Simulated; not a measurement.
Input and command of a calculation (plane waves; scalar-relativistic PAW potentials unless the input names others):

```yaml
crystal:
  lattice:
    - [3.1442878857, 0.0, 0.0]
    - [-1.5721439428, 2.7230331859, 0.0]
    - [0.0, 0.0, 6.592649214]
  atoms:
    - { symbol: W, position: [0.3333333333, 0.6666666667, 0.0] }
    - { symbol: S, position: [0.6666666667, 0.3333333333, 0.7607492207] }
    - { symbol: S, position: [0.6666666667, 0.3333333333, 0.2392507793] }
basis:
  ecutwfc: 420
kpoints:
  mp_grid: { grid: [12, 12, 2] }
hamiltonian:
  xc: pbe
  dispersion: d3bj
scf:
  occupations: { method: gaussian, width: 0.02 }
  max_iter: 3
output:
  forces: true
  eigenvalues: true
  stress: true
```

```bash
dft run input.yaml --threads 1 --pin off --max-ram 2560MiB --backend cpu --events-out ev --progress --plain --runs-dir out
```

Abridged log:
```
Basis set: ecut = 420 eV, 1091 PW (Γ), exchange–correlation on 48×48×90 points (8 copies of the dense FFT grid, shifted against one another)
Bands: 17, of which v1, the nominal top of the filled ones, is band 13 counted from 1 (12 counted from 0)
Symmetry: 12 space group operations
k-points: 38 of 288 (time reversal used)
SCF iter   1: F=—  HF=-12192.548326 eV  |F-HF|=—  |Δ(HF+E_count)|=         —  Δρ=5.74e-3  dr2=2.88e-2  ethr=1.77e-3  ⟨swp⟩=5.0  Hψ=7581  notcnv=0
SCF iter   2: F=—  HF=-12192.564115 eV  |F-HF|=—  |Δ(HF+E_count)|=   1.58e-2  Δρ=7.19e-3  dr2=1.01e-1  ethr=1.11e-4  ⟨swp⟩=3.8  Hψ=4597  notcnv=0
SCF iter   3: F=—  HF=-12192.549071 eV  |F-HF|=—  |Δ(HF+E_count)|=   1.50e-2  Δρ=2.07e-3  dr2=9.04e-4  ethr=1.11e-4  ⟨swp⟩=4.0  Hψ=4429  notcnv=0
```

**Question.** What should be changed?

**Answer.** The fault is too few SCF iterations (scf.max_iter: not typed → 3, the first being the value of the sound run). Setting it back cures it. The log, from which this was withheld above, says: «Error: did not converge after 3 iterations: dr2 = 9.04e-4 (threshold 1.00e-7), under the density mixer `msr1`, which `scf.mixing.algorithm: auto` chose by the deck's other keys (type `scf.mixing.algorithm: msr1` to keep it); raise `scf.max_iter`, which need not help a stalled SCF, or adjust the mixing (`scf.mixing`) or, under a smearing, its width (`scf.occupations.width` …» The run stopped without converging. A reference run on usual settings, whose relaxation ended at this geometry, converged, and the end of its own relaxation has pressure 1.00 GPa, largest force 0.002 eV/Å, gap on the mesh 1.23 eV (its cell was held, or driven to that pressure on purpose).

The run took 1.7 s on 1 thread of Intel(R) Xeon(R) 6975P-C (Granite Rapids), on a shared host, peak memory 0.36 GiB.